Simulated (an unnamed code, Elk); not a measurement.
**RaF2: levels along high-symmetry lines**

```
CELL_PARAMETERS angstrom
0.00000 3.18400 3.18400
3.18400 0.00000 3.18400
3.18400 3.18400 0.00000
ATOMIC_POSITIONS crystal
Ra 0.00000 0.00000 0.00000
F 0.25000 0.25000 0.25000
F 0.75000 0.75000 0.75000
```

Atoms are numbered in the order listed.

The cell is COD entry 1010655, as deposited and not checked against the literature; nothing was relaxed. It is an old determination, and later ones may differ.

Spin–orbit coupling is left out, though it moves levels of the heavy atoms by tenths of an eV or more.

Theory: Elk 11.2.3 with local patches, DFT, PBE, all-electron APW+lo, Dirac cores, scalar-relativistic bands.

Numerical set-up: a Γ-centred 8×8×8 k mesh, Fermi–Dirac smearing of 0.0136 eV, R·Kmax = 8 on the mean sphere radius, lmax = 10, no spin polarisation; local orbitals for empty d or f shells were added to the species files; the unnamed code's LAPW agrees with Elk's plain run of this crystal within 0.15 eV in the gap (where the two part, Elk's levels and gaps are left out).

Points in fractions of the reciprocal vectors of this cell: Γ (0, 0, 0), X (0.5, 0, 0.5), U (0.625, 0.25, 0.625), K (0.375, 0.375, 0.75), L (0.5, 0.5, 0.5), W (0.5, 0.25, 0.75). The path joins them by straight lines in the order Γ–X–U–K–Γ–L–W–X; legs that retrace an earlier one aren't tabulated. Energies are in eV from the top of the valence band.

(1) Is there a gap, and where are the band edges?

(2) List the levels between -8 and 6 eV at the symmetry points.

(3) What is the character of the state at the top of the valence band on the path?

(4) What is the character of the state at the bottom of the conduction band on the path?

## Answers

(1) 6.07 eV, indirect from the line K (0.375, 0.375, 0.75)–Γ to Γ.

(2) 
Γ: -6.32 (×3), -1.45 (×3), -0.17 (×3)
X: -6.86 (×2), -6.22, -1.55, -0.45 (×2), -0.32, -0.13 (×2)
U: -6.81, -6.76, -6.39, -1.33, -0.61, -0.36, -0.35, -0.22, -0.18
K: -6.81, -6.76, -6.39, -1.33, -0.61, -0.36, -0.35, -0.22, -0.18
L: -6.65, -6.55 (×2), -1.09 (×2), -0.79, -0.29, -0.13 (×2)
W: -6.89, -6.55 (×2), -1.30, -0.40, -0.36, -0.34, -0.30 (×2)

(3) F p 84 %, Ra p 7 % inside the spheres, with 9 % between them (or in higher l).

(4) Ra s 12 %, F s 8 % inside the spheres, with 80 % between them (or in higher l).

Wall-clock times with 3 atoms in the input: unnamed code, 30 s on one thread (processor not recorded). Time covers all that its run computed. Some hosts were shared, so the times are rough. The unnamed code was a development build.
